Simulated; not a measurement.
## Ga₉N₇: course of a relaxation

The calculation used DFT PBE, scalar-relativistic, plane waves, PAW. Run with 420 eV cutoff, 3×3×3 k-mesh, Gaussian smearing of 0.01 eV, collinear spin.

What was changed: Ga on a N site (Wyckoff letter b), charge -1, atoms relaxed at the host's cell.

In a supercell of 16 atoms the defect feels its periodic images, and the cell reads as a metal on the mesh, so a level in the gap can't be told from a carrier in the bands.

Command:

```bash
dft run input.yaml --threads 4 --pin off --max-ram 8192MiB --backend cpu --events-out ev --progress --plain --runs-dir out
```

Input:

```yaml
crystal:
  lattice:
    - [0.0, 0.0, -5.2431684262]
    - [6.4367416346, 1.0e-10, 0.0]
    - [-3.2183708173, -5.5743817732, 0.0]
  atoms:
    - { symbol: Ga, position: [0.6048574403, 0.1666666667, 0.3333333333], spin: 0.2 }
    - { symbol: Ga, position: [0.4879511502, 0.6677741054, 0.3355482108] }
    - { symbol: Ga, position: [0.4879511502, 0.1644517892, 0.8322258946] }
    - { symbol: Ga, position: [0.4879511502, 0.6677741054, 0.8322258946] }
    - { symbol: Ga, position: [-0.0188175469, 0.7976964334, 0.1488482167], spin: 0.2 }
    - { symbol: Ga, position: [-0.0188175469, 0.3511517833, 0.1488482167], spin: 0.2 }
    - { symbol: Ga, position: [-0.0146360618, 0.8333333333, 0.6666666667] }
    - { symbol: Ga, position: [-0.0188175469, 0.3511517833, 0.7023035666], spin: 0.2 }
    - { symbol: Ga, position: [0.1703812111, 0.1666666667, 0.3333333333], spin: 0.2 }
    - { symbol: "N", position: [0.1190136261, 0.670179274, 0.340358548] }
    - { symbol: "N", position: [0.1190136261, 0.159641452, 0.829820726] }
    - { symbol: "N", position: [0.1190136261, 0.670179274, 0.829820726] }
    - { symbol: "N", position: [0.6204861658, 0.8104894392, 0.1552447196] }
    - { symbol: "N", position: [0.6204861658, 0.3447552804, 0.1552447196] }
    - { symbol: "N", position: [0.6134972248, 0.8333333333, 0.6666666667] }
    - { symbol: "N", position: [0.6204861658, 0.3447552804, 0.6895105608] }
  host:
    lattice:
      - [3.2183708173, 0.0, 0.0]
      - [-1.6091854087, 2.7871908866, 0.0]
      - [0.0, 0.0, 5.2431684262]
    atoms:
      - { symbol: Ga, position: [0.6666666667, 0.3333333333, 0.4991348648] }
      - { symbol: Ga, position: [0.3333333333, 0.6666666667, 0.9991348648] }
      - { symbol: "N", position: [0.6666666667, 0.3333333333, 0.8758651352] }
      - { symbol: "N", position: [0.3333333333, 0.6666666667, 0.3758651352] }
total_charge: -1
basis:
  ecutwfc: 420
  xc_grid: 2
kpoints:
  mp_grid: { grid: [3, 3, 3], shift: [0.0, 0.0, 0.0] }
hamiltonian:
  xc: pbe
scf:
  occupations: { method: gaussian, width: 0.01 }
output:
  forces: true
  stress: false
  eigenvalues: true
  populations: true
  charged_corrections:
    defect_position: [0.12413486, 0.16666667, 0.33333333]
    epsilon: [[10.4928, 0.0, 0.0], [0.0, 10.4928, 0.0], [0.0, 0.0, 11.6882]]
  write_density: true
  write_potential: true
  elf: true
  volumetric_format: npy
magnetization:
  spin_polarized: true
relax:
  adjacent_minimum: "off"
  f_tol: 0.025
  max_steps: 45
```

F is the free energy.

Steps:

| step | F − F(1) (eV) | largest force component (eV/Å) |
| --- | --- | --- |
| 1 | 0.0000 | 0.844 |
| 2 | -0.0763 | 0.186 |
| 3 | -0.0836 | 0.075 |
| 4 | -0.0845 | 0.019 |

Relaxed structure:

```yaml
crystal:
  lattice:
    - [0.00000, 0.00000, -5.24317]
    - [6.43674, 0.00000, 0.00000]
    - [-3.21837, -5.57438, 0.00000]
  atoms:
    - { symbol: Ga, position: [0.59526, 0.16667, 0.33333] }
    - { symbol: Ga, position: [0.48683, 0.66676, 0.33352] }
    - { symbol: Ga, position: [0.48683, 0.16648, 0.83324] }
    - { symbol: Ga, position: [0.48683, 0.66676, 0.83324] }
    - { symbol: Ga, position: [0.98456, 0.80418, 0.15209] }
    - { symbol: Ga, position: [0.98456, 0.34791, 0.15209] }
    - { symbol: Ga, position: [0.98857, 0.83333, 0.66667] }
    - { symbol: Ga, position: [0.98456, 0.34791, 0.69582] }
    - { symbol: Ga, position: [0.16514, 0.16667, 0.33333] }
    - { symbol: N, position: [0.11871, 0.66979, 0.33958] }
    - { symbol: N, position: [0.11871, 0.16042, 0.83021] }
    - { symbol: N, position: [0.11871, 0.66979, 0.83021] }
    - { symbol: N, position: [0.62219, 0.80876, 0.15438] }
    - { symbol: N, position: [0.62219, 0.34562, 0.15438] }
    - { symbol: N, position: [0.61415, 0.83333, 0.66667] }
    - { symbol: N, position: [0.62219, 0.34562, 0.69124] }
```

Symmetry: P3m1, No. 156, trigonal system. The conventional cell has a = 6.437 Å, b = 6.437 Å, c = 5.243 Å, α = 90.00°, β = 90.00°, γ = 120.00°. Ga (site symmetry 3m) is surrounded by 3 N at 2.00 Å and 1 Ga at 2.26 Å. Ga (site symmetry m) is surrounded by 4 N at 1.93 to 1.97 Å. Ga (site symmetry m) has 3 N at 1.90 to 1.93 Å as nearest neighbours. Ga (site symmetry 3m) is surrounded by 4 N at 1.95 to 1.96 Å. Ga (site symmetry 3m) is surrounded by 4 Ga at 2.23 to 2.26 Å. N (site symmetry m) is surrounded by 4 Ga at 1.93 to 1.95 Å. Around N (site symmetry m) lie 4 Ga at 1.90 to 2.00 Å. N (site symmetry 3m) has 4 Ga at 1.96 to 1.97 Å as nearest neighbours.

The run converged. The run took 81 s on 4 threads of Arm Neoverse N1, on a shared host, peak memory 0.76 GiB.

The relaxation kept the symmetry at the defect while a level is partly filled, so a distortion that splits the level (Jahn–Teller) was held off and may lie lower. The cell is also small for a charged defect.